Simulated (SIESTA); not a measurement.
A run of SIESTA 5.4.2:

Contents of LaN.fdf:

```
SystemName                      LaN
SystemLabel                     LaN
NumberOfSpecies                 2
NumberOfAtoms                   4
%block ChemicalSpeciesLabel
  1  57 La
  2   7 N
%endblock ChemicalSpeciesLabel

LatticeConstant                 1.0 Ang
%block LatticeVectors
     4.4584850000     0.0000000000     0.0000000000
     0.0000000000     4.4584850000     0.0000000000
     0.0000000000     0.0000000000     3.7561090000
%endblock LatticeVectors
AtomicCoordinatesFormat         Fractional
%block AtomicCoordinatesAndAtomicSpecies
     0.0000000000     0.5000000000     0.7385100000  1  La
     0.5000000000     0.0000000000     0.2614900000  1  La
     0.0000000000     0.0000000000     0.0000000000  2  N
     0.5000000000     0.5000000000     0.0000000000  2  N
%endblock AtomicCoordinatesAndAtomicSpecies

%block kgrid.MonkhorstPack
    6   0   0  0.0
    0   6   0  0.0
    0   0   7  0.0
%endblock kgrid.MonkhorstPack
XC.Functional                   LDA
XC.Authors                      PW92
PAO.BasisSize                   DZP
PAO.EnergyShift                 0.003 Ry
Mesh.Cutoff                     800 Ry
OccupationFunction              FD
ElectronicTemperature           0.05 eV
MaxSCFIterations                120
SCF.MustConverge                false
SCF.Mixer.Method                Pulay
SCF.Mixer.Weight                0.25
SCF.Mixer.History               8
SCF.DM.Tolerance                5.0e-05
SCF.H.Tolerance                 1.0e-03 eV
WriteForces                     true
Charge.Mulliken                 end
BandLinesScale                  ReciprocalLatticeVectors
%block BandLines
    1    0.000000   0.000000   0.000000  \Gamma
    8    0.000000   0.500000   0.000000  X
    8    0.500000   0.500000   0.000000  M
   11    0.000000   0.000000   0.000000  \Gamma
    9    0.000000   0.000000   0.500000  Z
    8    0.000000   0.500000   0.500000  R
    8    0.500000   0.500000   0.500000  A
   11    0.000000   0.000000   0.500000  Z
    1    0.000000   0.500000   0.000000  X
    9    0.000000   0.500000   0.500000  R
    1    0.500000   0.500000   0.000000  M
    9    0.500000   0.500000   0.500000  A
%endblock BandLines
%block PAO.Basis
  La 5
  n=5 0 2
    4.197 0.000
  n=6 0 2
    9.500 0.000
  n=5 1 2
    4.957 0.000
  n=6 1 1
    9.500
  n=5 2 2
    8.463 0.000
%endblock PAO.Basis
```

Potentials or basis: PseudoDojo 0.4 standard (PBE and LDA files), DZP (energy shift 0.003 Ry; two zetas on semicore shells).

Launch:

```console
$ siesta < LaN.fdf > LaN.out 2>&1
```

Hardware: 1 thread of Intel(R) Xeon(R) Processor @ 2.50GHz (Skylake/Cascade Lake), on a shared host.

Question: Estimate the wall time of this run.

Answer: Run time: 6.5 min on 1 thread of Intel(R) Xeon(R) Processor @ 2.50GHz (Skylake/Cascade Lake) (shared host), peak memory 0.6 GiB. Counts: scf iterations 10, k points 132, bands 72.
